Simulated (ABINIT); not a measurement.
A calculation with ABINIT 10.8.3 (patched build) of YAs (native input, structure typed inline):

File run.abi:

```
pp_dirpath "./"
pseudos "Y.GGA_PBE-JTH.xml, As.GGA_PBE-JTH.xml"

acell 7.763543694 7.763543694 7.763543694
rprim
     0.0000000000     0.7071067812     0.7071067812
     0.7071067812     0.0000000000     0.7071067812
     0.7071067812     0.7071067812     0.0000000000
ntypat 2
znucl 39 33
natom 2
typat 1 2
xred
     0.5000000000     0.5000000000     0.5000000000
     0.0000000000     0.0000000000     0.0000000000

ecut 435.382180 eV
pawecutdg 32.0

kptopt 1
ngkpt 8 8 8
nshiftk 1
shiftk 0.0 0.0 0.0

ixc 11

nband 17
occopt 3
tsmear 0.00183747

nstep 100
tolvrs 1.0e-9

iomode 3
prtwf 0
prtden 0
prteig 0
prtebands 0
enunit 1
```

Potentials or basis: JTH PAW PBE v2.0.

Run with:

```console
$ abinit run.abi > log 2>&1
```

Problem. Write the same calculation in another form: ASE script, structure typed inline.

Solution. As run:

File run.py:

```python
import json, os
import numpy as np
from ase.units import GPa
from ase.calculators.abinit import Abinit, AbinitProfile
from ase import Atoms

atoms = Atoms(['Y', 'As'],
              cell=[[0.0, 2.905, 2.905], [2.905, 0.0, 2.905], [2.905, 2.905, 0.0]],
              scaled_positions=[[0.5, 0.5, 0.5], [0.0, 0.0, 0.0]],
              pbc=True)

profile = AbinitProfile(command='abinit', pp_paths=[os.path.abspath('pseudos')])
params = dict(
    pps='pawxml', xc='PBE',
    ecut=435.3822,
    pawecutdg=870.7644,
    kptopt=1,
    ngkpt=[8, 8, 8],
    nshiftk=1,
    shiftk=[0.0, 0.0, 0.0],
    ixc=11,
    nband=17,
    occopt=3,
    tsmear=0.05,
    nstep=100,
    tolvrs=1e-09,
    prtwf=0,
    prtden=0,
)

atoms.calc = Abinit(profile=profile, directory='run', **params)
energy = atoms.get_potential_energy()
forces = atoms.get_forces()
stress = atoms.get_stress()
print(f'energy {energy:.6f} eV')
print('forces (eV/A)')
print(np.round(forces, 5))
print('stress (GPa, Voigt, tension positive)', np.round(stress / GPa, 4))
json.dump(dict(energy=energy, forces=forces.tolist(), stress=stress.tolist(), cell=atoms.cell.tolist(), frac=atoms.get_scaled_positions(wrap=False).tolist()), open('results.json', 'w'))
```

Potentials or basis: JTH PAW PBE v2.0.

Command:

```sh
$ python run.py
```

Both were run:

|  | native input, structure typed inline | ASE script, structure typed inline |
| --- | --- | --- |
| Pressure | 0.5 GPa | 0.5 GPa |
| Band gap on the k mesh | none (metal or under the smearing width) | none (metal or under the smearing width) |
| Valence electrons inside the program's atomic spheres | Y 8.03; As 12.77 | Y 8.03; As 12.77 |

Keys that steer only the numerical path or the files written may differ.

Two timed runs behind this (PBE single point; inputs of 2 atoms) took 20 s of wall time each, on one thread of Arm Neoverse V1. The hosts were shared, so the times are rough.
